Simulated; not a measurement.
A run of the program:

File input.yaml:

```yaml
crystal:
  lattice:
    - [4.52, 0.0, 0.0]
    - [-2.26, 3.9144348251, 0.0]
    - [0.0, 0.0, 7.33]
  atoms:
    - { symbol: Te, position: [0.6666666667, 0.3333333333, 0.885] }
    - { symbol: Te, position: [0.3333333333, 0.6666666667, 0.385] }
    - { symbol: Mg, position: [0.6666666667, 0.3333333333, 0.5] }
    - { symbol: Mg, position: [0.3333333333, 0.6666666667, 0.0] }
hamiltonian:
  xc: pbe
  pseudopotentials: { kind: paw_fr }
magnetization:
  noncollinear: true
  spin_orbit: true
kpoints:
  mp_grid: { grid: [5, 5, 3] }
  band_path:
    path:
      - [[0.0, 0.0, 0.0], [0.5, 0.0, 0.0], [0.3333333333, 0.3333333333, 0.0], [0.0, 0.0, 0.0], [0.0, 0.0, 0.5], [0.5, 0.0, 0.5], [0.3333333333, 0.3333333333, 0.5], [0.0, 0.0, 0.5]]
      - [[0.5, 0.0, 0.5], [0.5, 0.0, 0.0]]
      - [[0.3333333333, 0.3333333333, 0.0], [0.3333333333, 0.3333333333, 0.5]]
    npoints: 14
scf:
  occupations: { method: fermi_dirac, width: 0.05 }
  n_extra_bands: 10
output:
  forces: true
  stress: true
  eigenvalues: true
  fatbands: true
  write_density: true
  write_potential: true
  elf: true
  volumetric_format: npy
```

Potentials or basis: built-in PAW.

Launch:

```console
$ dft run input.yaml --threads 2 --pin off --max-ram 5632MiB --backend cpu --events-out ev --progress --plain --runs-dir out
```

Hardware: 2 threads of Arm Neoverse V2 (shared host).

Question: Estimate the wall time of this run.

Answer: Run time: 2.2 min on 2 threads of Arm Neoverse V2, on a shared host, peak memory 1.2 GiB. Counts: scf iterations 8, plane waves 2539, k points 10, bands 62.
